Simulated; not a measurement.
# Ge2Mo (I4/mmm): further runs

The runs below take Ge2Mo through single point, with PBEsol.

Everything below comes from runs of the program. Logs are shortened: lines on timing, memory, paths and dates and some standing lists are left out, and cuts for length are marked.

## 1. The structure

The structure is tetragonal, space group I4/mmm (No. 139). Conventional cell: a = 3.320 Å, b = 3.320 Å, c = 8.186 Å, α = 90.00°, β = 90.00°, γ = 90.00°. Mo (site symmetry 4/mmm) has 10 Ge at 2.70 to 2.77 Å as nearest neighbours. Ge (site symmetry 4mm) has 5 Ge at 2.65 to 2.76 Å and 5 Mo at 2.70 to 2.77 Å as nearest neighbours.

The cell comes from a database or a generator and needn't be the stable form of this composition.

## 2. Single point, PBEsol, 13.86 Å³/atom

input.yaml reads:

```yaml
crystal:
  lattice:
    - [-1.5936926058, 1.5936926058, 4.0931896642]
    - [1.5936926058, -1.5936926058, 4.0931896642]
    - [1.5936926058, 1.5936926058, -4.0931896642]
  atoms:
    - { symbol: Mo, position: [0.0, 0.0, 0.0] }
    - { symbol: Ge, position: [0.33832571, 0.33832571, 0.0] }
    - { symbol: Ge, position: [0.66167429, 0.66167429, 0.0] }
hamiltonian:
  xc: pbesol
  pseudopotentials: { kind: paw }
kpoints:
  mp_grid: { grid: [10, 10, 10] }
scf:
  occupations: { method: fermi_dirac, width: 0.05 }
output:
  forces: true
  stress: true
  eigenvalues: true
```

Potentials or basis: built-in PAW.

Run with:

```console
$ dft run input.yaml --threads 2 --pin off --max-ram 5632MiB --backend cpu --events-out ev --progress --plain --runs-dir out
```

The log of the run:

```text
Warning: RAYON_NUM_THREADS=2 ignored (pool sized by the plan → 2); use --threads N
basis.fft_grid_basis auto: the FFT boxes are laid along the combinations [[1, 0, 1], [0, 1, 1], [0, 0, 1]] of the cell's own vectors, 3.187, 3.187 and 4.673 Å long. The dense box has 24×24×32 points. Along the cell's own vectors, as sized, it would have 32×32×32, 1.78 times as many. Of the 16 symmetry operations that the crystal satisfies within crystal.symmetry.tolerance (time reversal apart; of a slab, those that keep its plane) the dense box along the cell's own vectors carries 16, and the one as laid loses 12 of those. basis.fft_grid_basis: typed keeps the cell's own vectors: state it where this run's energies or levels are differenced outside the engine with another run's, or held beside a run that keeps those vectors.
Engine: dft, x86_64-unknown-linux-gnu
Pseudopotentials: kind: paw
Pseudopotential: Mo, paw, valence charge 14, recommended cutoff 420 eV (normal), Mo.paw
Pseudopotential: Ge, paw, valence charge 14, recommended cutoff 420 eV (normal), Ge.paw
Functional definition: PBEsol
  exchange = pbesol_x
  correlation = pbesol_c
Crystal: 3 atoms, lattice volume = 41.584 Å³
Basis set: ecut = 420 eV, 793 PW (Γ), FFT grids on a1+a3, a2+a3, a3, exchange–correlation on 48×48×64 points (8 copies of the dense FFT grid, shifted against one another)
Bands: 26, of which v1, the nominal top of the filled ones, is band 21 counted from 1 (20 counted from 0)
Symmetry: 16 space group operations
Space group: I4/mmm (ITA 139), of the structure as read, at distance tolerance 3.5e-5 Å
k-points: 102 of 1000
Non-local potential: Mo, projectors of the file, l = 0: 3, l = 1: 2, l = 2: 2, l = 3: 1
Non-local potential: Ge, projectors of the file, l = 0: 2, l = 1: 2, l = 2: 3, l = 3: 1
PAW form: soft (Blöchl's): semilocal exchange-correlation on the pseudo side does not see the compensation charge
PAW frozen core: Mo, regenerated for the run's functional, and the local potential with it (the file was generated under x = pbe(κ = 0.804, μ = 0.2195149727645171), c = pbe(β = 0.06672455060314922))
PAW frozen core: Ge, regenerated for the run's functional, and the local potential with it (the file was generated under x = pbe(κ = 0.804, μ = 0.2195149727645171), c = pbe(β = 0.06672455060314922))
PAW one-centre angular grid: Mo, 590 points (default); XC on 64 Gauss nodes
PAW one-centre angular grid: Ge, 590 points (default); XC on 64 Gauss nodes
Initial density: superposition of atomic densities (neutral atoms: chi_scale 0, normalization atom), corrected by the library's trained network
Initial wavefunctions: pseudopotential atomic-orbital guess
Functional: x = pbesol(κ = 0.804, μ = 0.12345679012345678), c = pbesol(β = 0.046)
SCF iter   1: F=—  HF=-13405.037178 eV  |F-HF|=—  |Δ(HF+E_count)|=         —  Δρ=5.29e-3  dr2=9.33e-3  ethr=1.77e-3  ⟨swp⟩=5.7  Hψ=10971  notcnv=0
preconditioner: auto → Kerker (q_TF=auto, 2.733 Å⁻¹)  [metal: Δε(μ)=0.058 eV  Ē_g=22.824 eV  σ=0.050 eV  W_gap=0.28  n_scr=10 (ndim 8)  ℏωp=36.4 eV  f_vac=0.000  D(μ)=0.78/eV (n_scr^D=2)]
SCF iter   2: F=—  HF=-13405.035252 eV  |F-HF|=—  |Δ(HF+E_count)|=   1.93e-3  Δρ=2.31e-3  dr2=1.20e-3  ethr=2.22e-5  ⟨swp⟩=2.8  Hψ=5701  notcnv=0
SCF iter   3: F=—  HF=-13405.035158 eV  |F-HF|=—  |Δ(HF+E_count)|=   9.42e-5  Δρ=8.81e-4  dr2=1.94e-4  ethr=2.85e-6  ⟨swp⟩=2.0  Hψ=2867  notcnv=0
SCF iter   4: F=—  HF=-13405.035148 eV  |F-HF|=—  |Δ(HF+E_count)|=   1.05e-5  Δρ=2.39e-4  dr2=2.09e-5  ethr=4.61e-7  ⟨swp⟩=2.2  Hψ=4473  notcnv=0
SCF iter   5: F=—  HF=-13405.035139 eV  |F-HF|=—  |Δ(HF+E_count)|=   8.70e-6  Δρ=8.07e-5  dr2=2.04e-6  ethr=4.97e-8  ⟨swp⟩=2.0  Hψ=4314  notcnv=0
SCF iter   6: F=-13405.035139 eV  HF=-13405.035139 eV  |F-HF|=4.67e-8  |Δ(HF+E_count)|=   3.59e-7  Δρ=1.27e-5  dr2=7.98e-8  ethr=2.38e-10  ⟨swp⟩=4.4  Hψ=11256  notcnv=0
SCF 1 converged in 6 iterations: F = -13405.035139 eV  dr2 = 7.98e-8
SCF converged after 6 iterations
Free energy (F): -13405.035139 eV
Harris-Foulkes:  -13405.035139 eV  (|F-HF|=4.67e-8)
Internal energy: -13405.028478 eV  (E = F + TS)
E sigma→0 (E₀):  -13405.031809 eV
Entropy (-TS):   -0.006660 eV (-2.220 meV/atom)
Fermi energy:    18.666730 eV
--- Per-component energies (eV) ---
  E_band       = -110.529578
  E_kinetic    = 675.897087
  E_local      = -4455.363318  (includes V_loc(G=0)·N_el)
  E_nonlocal   = 987.920173
  E_hartree    = 1910.383276
  E_xc         = -338.156429
  E_vxc        = -365.663707  (∫ρ·V_xc dr)
  E_paw        = -7103.792344  (= ΣΔE_a)
  E_vpaw       = -774.090640  (= ΣTr[D̂ρ^β])
  E_aug_tail   = 0.000536  (compensation charges beyond the density's cutoff)
  E_ewald      = -5083.962631
  E_core_change = 2.045172  (= ΣΔE_core)
  E_smearing   = -0.006660  (= −TS)
  E_closure    = -0.000000  (closes the sum)
  Σ components = -13405.035139   (vs F -13405.035139, Δ=0.00e0)
--- Forces (eV/Å), atoms counted from 1 ---
  atom   1  Mo     0.00000000     0.00000000     0.00000000
  atom   2  Ge    -0.00000000     0.00000000    -0.20548742
  atom   3  Ge     0.00000000     0.00000000     0.20548742
  max |Σ_I F_I| component: 6.94e-17 eV/Å
--- Stress (GPa, compression-positive) ---
       17.955795       0.000000       0.000000
        0.000000      17.955795       0.000000
       -0.000000       0.000000       8.031101
  P = ⅓ Tr σ = 14.6476 GPa (146.476 kbar)
--- Band table (eV; the first three rows and the last of 102) ---
  k-point 0: bands = ["-42.0154", "-16.2287", "-16.1165", "-16.1165", "-6.1109", "-6.0953", "-6.0585", "-6.0546", "-6.0546", "-6.0193", "-5.9975", "-5.9813", "-5.9813", "-5.9356", "4.3884", "12.1089", "13.6622", "15.5966", "16.2400", "16.2400", "19.2602", "22.0962", "22.2845", "22.8165", "22.8165", "23.7194"]
  k-point 1: bands = ["-42.0117", "-16.2228", "-16.1420", "-16.1390", "-6.1022", "-6.1000", "-6.0613", "-6.0584", "-6.0530", "-6.0108", "-6.0024", "-5.9899", "-5.9723", "-5.9331", "4.7098", "12.4024", "13.1995", "15.5975", "15.6976", "16.9255", "18.2491", "20.8875", "22.0382", "22.8579", "22.9186", "22.9360"]
  k-point 2: bands = ["-42.0019", "-16.2080", "-16.2051", "-16.1975", "-6.1267", "-6.0885", "-6.0648", "-6.0596", "-6.0395", "-6.0045", "-6.0038", "-5.9949", "-5.9606", "-5.9223", "5.6311", "12.6110", "12.9862", "14.3084", "16.0191", "16.5420", "17.3312", "20.4822", "22.0542", "22.5010", "22.7462", "22.9822"]
  k-point 101: bands = ["-42.0151", "-16.2439", "-16.1162", "-16.1162", "-6.1698", "-6.1234", "-6.0973", "-6.0973", "-6.0858", "-5.9856", "-5.9449", "-5.9430", "-5.9430", "-5.9239", "6.1082", "7.7525", "15.3988", "16.9900", "18.0368", "18.0368", "18.5181", "18.5181", "19.2840", "22.2858", "22.5322", "25.9995"]
```

Wall time 5.2 s (2 threads of Intel Xeon at 2.50GHz (Skylake/Cascade Lake), shared host); peak memory 0.42 GiB.

What came out:

```
Free energy            : -13405.0351 eV
Pressure               : 14.6 GPa
Largest force          : 0.205 eV/Å
Band gap on the k mesh : none (metal or under the smearing width)
```

Caveat: the PAW data sets come from PBE, with cores solved anew for the run's functional, which leaves a small shift of forces and pressure.

## 3. Single point, PBEsol, 14.45 Å³/atom

Edit input.yaml of step 2 so:

```diff
@@ -2,5 +2,5 @@
   lattice:
-    - [-1.5936926058, 1.5936926058, 4.0931896642]
-    - [1.5936926058, -1.5936926058, 4.0931896642]
-    - [1.5936926058, 1.5936926058, -4.0931896642]
+    - [-1.6268945351, 1.6268945351, 4.0931896642]
+    - [1.6268945351, -1.6268945351, 4.0931896642]
+    - [1.6268945351, 1.6268945351, -4.0931896642]
   atoms:
@@ -20 +20,5 @@
   eigenvalues: true
+  write_density: true
+  write_potential: true
+  elf: true
+  volumetric_format: npy
```

Potentials or basis: built-in PAW.

Run with:

```console
$ dft run input.yaml --threads 2 --pin off --max-ram 5632MiB --backend cpu --events-out ev --progress --plain --runs-dir out
```

Run time: 7.6 s. Hardware: 2 threads of Intel Xeon at 2.50GHz (Skylake/Cascade Lake), shared host; peak memory 0.43 GiB.

The run converged. Its results:

| Property | Result |
| --- | --- |
| Free energy | -13405.1657 eV |
| Pressure | 5.2 GPa |
| Largest force | 0.115 eV/Å |
| Band gap on the k mesh | none (metal or under the smearing width) |

Caveat: the PAW data sets come from PBE, with cores solved anew for the run's functional, which leaves a small shift of forces and pressure.
